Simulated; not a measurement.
## Ti2AlC: how the energy converges with the cutoff

Ti2AlC, P1, a = 2.978 Å, b = 3.023 Å, c = 13.822 Å, α, β, γ = 90.9°, 89.0°, 120.4°. The program: PBE, PAW, cutoff varied, Γ-centred 12×12×2 mesh on 8 atoms, Gaussian smearing 0.10 eV; no spin polarisation. Single points at one geometry with displaced atoms, the cutoff alone changed; ΔE is the energy at zero smearing over the run at 600 eV. The runs up to 350 eV lie under the cutoff recommended for these PAW datasets.

```
cutoff (eV)  ΔE (meV/atom)
        200        3041.63
        250         654.33
        300         115.56
        350              ?
        420           1.67
```

Question: Assume ΔE falls exponentially with the cutoff, fit y = ln ΔE against x, the cutoff in eV, to the other rows, and predict the missing value.

Answer: y = 8.020, 6.484, 4.750, 0.513. Means x = 292.5, y = 4.9417; Σ(Δx)² = 26675, ΣΔxΔy = -916.4; the slope is their ratio. y = 14.99 − 0.03435 x, a factor of ten per 67 eV. At 350 eV this gives ΔE = 19.44 meV/atom. The run gave 15.51, a ratio of 1.25. Between neighbouring rows the decay runs from a factor of ten per 57 eV to one per 75 eV, so one exponential is only a rough guide.

Cost: 6 runs of about 3.7 core-minutes in all, on Intel Xeon Processor @ 2.70GHz (shared hosts).